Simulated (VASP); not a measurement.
Here is a VASP 6.6.1 calculation.

INCAR

```
SYSTEM = InP
ALGO     = Normal         ! electronic algorithm
EDIFF    = 1E-7           ! SCF threshold, eV
EDIFFG   = -0.005         ! ionic threshold
ENCUT    = 600            ! plane-wave cutoff, eV
IBRION   = 2              ! ionic algorithm
ISIF     = 3              ! what is computed and relaxed
ISMEAR   = 0              ! smearing method
LASPH    = .TRUE.         ! aspherical terms in the spheres
LCHARG   = .FALSE.        ! write CHGCAR
LMIXTAU  = .TRUE.       
LREAL    = .FALSE.        ! projectors in reciprocal space
LWAVE    = .FALSE.        ! write WAVECAR
METAGGA  = R2SCAN         ! meta-GGA
NELM     = 80             ! most SCF steps
NSW      = 90             ! ionic steps
PREC     = Accurate       ! precision mode
SIGMA    = 0.02           ! smearing width, eV
```

The input KPOINTS:

```
k-points
0
G
  12 12 6
  0 0 0
```

File POSCAR:

```
InP
1.0
    4.1681106500      0.0000000000      0.0000000000
   -2.0840553300      3.6096897100      0.0000000000
    0.0000000000      0.0000000000      6.8399900700
In P
2 2
Direct
    0.6666666700      0.3333333300      0.5001962500
    0.3333333300      0.6666666700      0.0001962500
    0.6666666700      0.3333333300      0.8748047500
    0.3333333300      0.6666666700      0.3748047500
```

Potentials or basis: VASP PAW PBE potentials, release 64 (In_d, P).

Command:

```sh
$ cat potpaw_PBE.64/In_d/POTCAR potpaw_PBE.64/P/POTCAR > POTCAR
$ mpirun -np 1 vasp_std > vasp.out
```

(1) What does it give for the band gap on the k mesh?

(2) Predict the space group after relaxing (to 0.05 Å).

(3) Estimate the relaxed volume.

(4) Estimate the relaxed cell.

Results:

(1) 1.11 eV, direct.

(2) P6_3mc (No. 186).

(3) 25.74 Å³/atom.

(4) a = 4.168 Å, b = 4.168 Å, c = 6.843 Å, α = 90.00°, β = 90.00°, γ = 120.00°.

Caveat: the PAW data sets were made with another functional, which shifts forces and pressure a little; spin-orbit coupling is left out, which moves the levels of the heavy elements.

Time and hardware: the r2SCAN cell relaxation behind this (4 atoms in its input) took 26 min of wall time on one MPI rank of AMD EPYC 7R13 (Zen 3). The host was shared, so the time is rough.
